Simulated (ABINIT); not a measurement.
# Al (Fm-3m) in ABINIT: notebook, part 2 of 2

ABINIT 10.8.3 (patched build). Earlier steps stand in the parts before.

### 6 Band structure, PW91

run.abi reads:

```
# Datasets: ground state, then fixed potential
ndtset 2

# Pseudopotentials
pp_dirpath "./"
pseudos "Al.GGA_PBE-JTH.xml"

# Structure
acell 5.4112434042 5.4112434042 5.4112434042
rprim
     0.0000000000     0.7071067812     0.7071067812
     0.7071067812     0.0000000000     0.7071067812
     0.7071067812     0.7071067812     0.0000000000
ntypat 1
znucl 13
natom 1
typat 1
xcart
     0.0000000000     0.0000000000     0.0000000000 Angstrom

# Plane-wave basis
ecut 20.0
pawecutdg 40.0

# Exchange and correlation
ixc -109134

# Bands and occupations
occopt 3
tsmear 0.00183747

# SCF cycle
nstep 100

# Output
iomode 3
prtwf 0
prteig 0
prtebands 0
enunit 2
prtden1 1

# Dataset 1
kptopt1 1
ngkpt1 11 11 11
nshiftk1 1
shiftk1 0.0 0.0 0.0
nband1 6
tolvrs1 1.0e-9

# Dataset 2: bands along G-X-W-K-G-L-U-W-L-K
iscf2 -2
getden2 1
nband2 10
nbdbuf2 2
tolwfr2 1.0e-12
kptopt2 -9
ndivsm2 5
prteig2 1
kptbounds2
     0.0000000000     0.0000000000     0.0000000000
     0.5000000000     0.0000000000     0.5000000000
     0.5000000000     0.2500000000     0.7500000000
     0.3750000000     0.3750000000     0.7500000000
     0.0000000000     0.0000000000     0.0000000000
     0.5000000000     0.5000000000     0.5000000000
     0.6250000000     0.2500000000     0.6250000000
     0.5000000000     0.2500000000     0.7500000000
     0.5000000000     0.5000000000     0.5000000000
     0.3750000000     0.3750000000     0.7500000000
```

Potentials or basis: JTH PAW PBE v2.0.

Started as:

```bash
$ abinit run.abi > log 2>&1
```

run.abo:

```text
.Version 10.8.3 of ABINIT
 DATASET    1 : space group Fm -3 m (#225); Bravais cF (face-center cubic)
================================================================================
 Values of the parameters that define the memory need for DATASET  1.
     intxc =       0    ionmov =       0      iscf =      17    lmnmax =       8
     lnmax =       4     mgfft =      24  mpssoang =       2    mqgrid =    3001
     natom =       1  nloc_mem =       2    nspden =       1   nspinor =       1
    nsppol =       1      nsym =      48    n1xccc =       1    ntypat =       1
    occopt =       3   xclevel =       2
       mpw =         495          nfft =       13824          nkpt =          56
 PAW method is used; the additional fine FFT grid is defined by:
   mgfftf=        32    nfftf =     32768
================================================================================
================================================================================

 DATASET    2 : space group Fm -3 m (#225); Bravais cF (face-center cubic)
================================================================================
 Values of the parameters that define the memory need for DATASET  2.
     intxc =       0    ionmov =       0      iscf =      -2    lmnmax =       8
     lnmax =       4     mgfft =      24  mpssoang =       2    mqgrid =    3001
     natom =       1  nloc_mem =       2    nspden =       1   nspinor =       1
    nsppol =       1      nsym =      48    n1xccc =       1    ntypat =       1
    occopt =       3   xclevel =       2
       mpw =         507          nfft =       13824          nkpt =          87
 PAW method is used; the additional fine FFT grid is defined by:
   mgfftf=        32    nfftf =     32768
================================================================================
================================================================================

--------------------------------------------------------------------------------
------------- Echo of variables that govern the present computation ------------
--------------------------------------------------------------------------------
 -outvars: echo values of preprocessed input variables --------
            acell      5.4112434042E+00  5.4112434042E+00  5.4112434042E+00 Bohr
              amu      2.69815390E+01
             ecut      2.00000000E+01 Hartree
           enunit           2
           getden1          0
           getden2          1
             iscf1         17
             iscf2         -2
[... 1007 lines left out ...]
   0.22318    0.23147    0.37579    0.58173    0.64639    0.97067    1.02480    1.11368
   1.14471    1.27983
 kpt#  86, nband= 10, wtk=  1.00000, kpt=  0.3889  0.3889  0.7222 (reduced coord)
   0.24288    0.25119    0.33243    0.56987    0.63291    0.93235    1.07408    1.13447
   1.14302    1.31897
 kpt#  87, nband= 10, wtk=  1.00000, kpt=  0.3750  0.3750  0.7500 (reduced coord)
   0.25237    0.27226    0.30608    0.56064    0.62207    0.89455    1.11754    1.13306
   1.16678    1.34554
 Eigenvalues (   eV  ) for nkpt=  87  k points:
 kpt#   1, nband= 10, wtk=  1.00000, kpt=  0.0000  0.0000  0.0000 (reduced coord)
  -2.34306   21.34550   21.34550   21.34550   22.69649   22.69649   22.69649   25.19690
  28.08401   28.08402
 kpt#   2, nband= 10, wtk=  1.00000, kpt=  0.0357  0.0000  0.0357 (reduced coord)
  -2.29703   20.77784   20.77784   20.99542   22.58502   23.33302   23.33302   25.64030
  27.48007   28.12896
 kpt#   3, nband= 10, wtk=  1.00000, kpt=  0.0714  0.0000  0.0714 (reduced coord)
  -2.15909   19.88756   19.88756   20.22262   22.27543   24.42137   24.42137   26.02913
  26.68852   28.25604
 kpt#   4, nband= 10, wtk=  1.00000, kpt=  0.1071  0.0000  0.1071 (reduced coord)
  -1.92945   19.01529   19.01529   19.34064   21.82492   24.26623   25.61516   25.61516
  28.03031   28.46877
 kpt#   5, nband= 10, wtk=  1.00000, kpt=  0.1429  0.0000  0.1429 (reduced coord)
  -1.60858   18.20379   18.20379   18.46884   21.28984   22.42659   26.85785   26.85785
  28.76295   29.54462
 kpt#   6, nband= 10, wtk=  1.00000, kpt=  0.1786  0.0000  0.1786 (reduced coord)
  -1.19706   17.46322   17.46322   17.65076   20.49774   20.81203   28.11448   28.11448
[... 230 lines left out ...]
   5.15768    5.36845   12.94497   16.69144   18.52517   25.33787   27.53937   29.46294
  31.43562   31.86633
 kpt#  84, nband= 10, wtk=  1.00000, kpt=  0.4167  0.4167  0.6667 (reduced coord)
   5.57996    5.80150   11.54342   16.22463   18.02552   26.58433   27.34579   29.53408
  31.48659   33.27053
 kpt#  85, nband= 10, wtk=  1.00000, kpt=  0.4028  0.4028  0.6944 (reduced coord)
   6.07295    6.29852   10.22573   15.82976   17.58921   26.41326   27.88634   30.30486
  31.14919   34.82606
 kpt#  86, nband= 10, wtk=  1.00000, kpt=  0.3889  0.3889  0.7222 (reduced coord)
   6.60923    6.83523    9.04591   15.50686   17.22243   25.37066   29.22722   30.87045
  31.10321   35.89104
 kpt#  87, nband= 10, wtk=  1.00000, kpt=  0.3750  0.3750  0.7500 (reduced coord)
   6.86731    7.40849    8.32892   15.25568   16.92734   24.34193   30.40977   30.83223
  31.74977   36.61393

== END DATASET(S) ==============================================================
================================================================================

 -outvars: echo values of variables after computation  --------
            acell      5.4112434042E+00  5.4112434042E+00  5.4112434042E+00 Bohr
           etotal1    -2.1088423074E+00
            fcart1    -0.0000000000E+00 -0.0000000000E+00 -0.0000000000E+00
            rprim      0.0000000000E+00  7.0710678120E-01  7.0710678120E-01
                       7.0710678120E-01  0.0000000000E+00  7.0710678120E-01
                       7.0710678120E-01  7.0710678120E-01  0.0000000000E+00
           strten1     2.2260653915E-06  2.2260653915E-06  2.2260653915E-06
                       0.0000000000E+00  0.0000000000E+00  0.0000000000E+00
 Calculation completed.
```

What came out:

- Free energy: -57.3845 eV
- Pressure: -0.1 GPa
- Band gap on the k mesh: none (metal or under the smearing width)
- Valence electrons inside the program's atomic spheres: Al 0.74 (radii [1.0074] Å)

Levels at the corners of the path, in eV from the Fermi level:
| point | band 1 | band 2 | band 3 | band 4 | band 5 | band 6 |
| --- | --- | --- | --- | --- | --- | --- |
| Γ | -11.11 | 12.58 | 12.58 | 12.58 | 13.93 | 13.93 |
| X | -2.93 | -1.61 | 5.27 | 5.52 | 5.52 | 8.99 |
| W | -0.86 | -0.86 | 0.21 | 1.01 | 15.74 | 15.74 |
| K | -1.90 | -1.36 | -0.43 | 6.49 | 8.16 | 15.58 |
| Γ | -11.11 | 12.58 | 12.58 | 12.58 | 13.93 | 13.93 |
| L | -4.57 | -4.40 | 11.26 | 11.26 | 11.45 | 11.45 |
| U | -1.90 | -1.36 | -0.43 | 6.49 | 8.16 | 15.58 |
| W | -0.86 | -0.86 | 0.21 | 1.01 | 15.74 | 15.74 |
| L | -4.57 | -4.40 | 11.26 | 11.26 | 11.45 | 11.45 |
| K | -1.90 | -1.36 | -0.43 | 6.49 | 8.16 | 15.58 |

Caveat: the PAW data sets were made with another functional, which shifts forces and pressure a little.

### 7 The runs side by side

```csv
task,level,potentials or basis,cutoff (eV),fine-grid cutoff,gap on the mesh (eV),pressure (GPa)
equation of state,r2SCAN,unnamed-code NC PBE,653,-,-,-
band structure,AM05,JTH PAW PBE v2.0,544,1088.46 eV,none,-2.4
equation of state,BLYP+D3,JTH PAW PBE v2.0,544,1088.46 eV,-,-
band structure,PW91,JTH PAW PBE v2.0,544,1088.46 eV,none,-0.1
```

Alike in all rows: no spin polarisation; cell as given; k mesh 11 × 11 × 11; smearing fermi-dirac 0.05 eV.

Caveats: the PAW data sets were made with another functional, which shifts forces and pressure a little (some runs); pressures at fixed basis lie under the slope of the energies (some runs); a meta-GGA on potentials with a model core is unreliable (some runs); a meta-GGA on norm-conserving files made for a GGA shifts volumes by about 1 % (some runs); the minimum lies near or beyond the end of the volumes run (some runs); the potentials were made for another functional, which shifts forces and pressure (some runs).

Absolute energies hang on the potentials; compare differences alone.

### 8 Against experiment

Step 4. Measured bulk modulus of Al: 76.9 GPa (quoted in “The interpretation of polycrystalline coherent inelastic neutron scattering from aluminium”, 2013, pmc:3831299). This calculation gives 70 GPa (-9.3 %). The fit is for a static lattice scaled at fixed shape and fixed fractional positions. The cell as given is a measured one (16.60 Å³/atom); BLYP+D3 puts the equilibrium volume -0.7 % from it, thermal expansion not counted.
